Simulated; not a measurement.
## CaGe₂Pd₂ (I4/mmm)

The calculation used DFT PBE, scalar-relativistic, plane waves, PAW.

Plane waves to 420 eV, a k mesh through Γ of 12×12×12 on the computed 5-atom cell and Gaussian smearing (0.10 eV); no spin polarisation.

The structure is relaxed at this level of theory with its symmetry kept. Whether it is the stable form of this composition wasn't checked.

```yaml
crystal:
  lattice:
    - [-2.17844, 2.17844, 5.08391]
    - [2.17844, -2.17844, 5.08391]
    - [2.17844, 2.17844, -5.08391]
  atoms:
    - { symbol: Ca, position: [0.00000, 0.00000, 0.00000] }
    - { symbol: Ge, position: [0.37508, 0.37508, 0.00000] }
    - { symbol: Ge, position: [0.62492, 0.62492, 0.00000] }
    - { symbol: Pd, position: [0.75000, 0.25000, 0.50000] }
    - { symbol: Pd, position: [0.25000, 0.75000, 0.50000] }
```

| Quantity | Value |
| --- | --- |
| Space group | I4/mmm (No. 139) |
| Volume per atom | 130.2 bohr³ |
| Formation energy from the elements' standard states (uncorrected) | -0.707 eV/atom |
| Kohn–Sham band gap | none (metal) |
| Density of states at the Fermi level | 2.70 states/eV per cell |
| Löwdin character within 0.5 eV of the Fermi level | Ge 4p 51 %, Pd 4d 28 %, unprojected 15 % |
| Bulk modulus | 84 GPa |
| Its pressure derivative | 4.8 |
| Bader charges (e) | Ca (1 in the cell) 1.40, Ge (2 in the cell) -0.10, Pd (2 in the cell) -0.60 |

Cost: 9 runs of about 27 core-minutes in all, on Arm Neoverse V1 (shared hosts).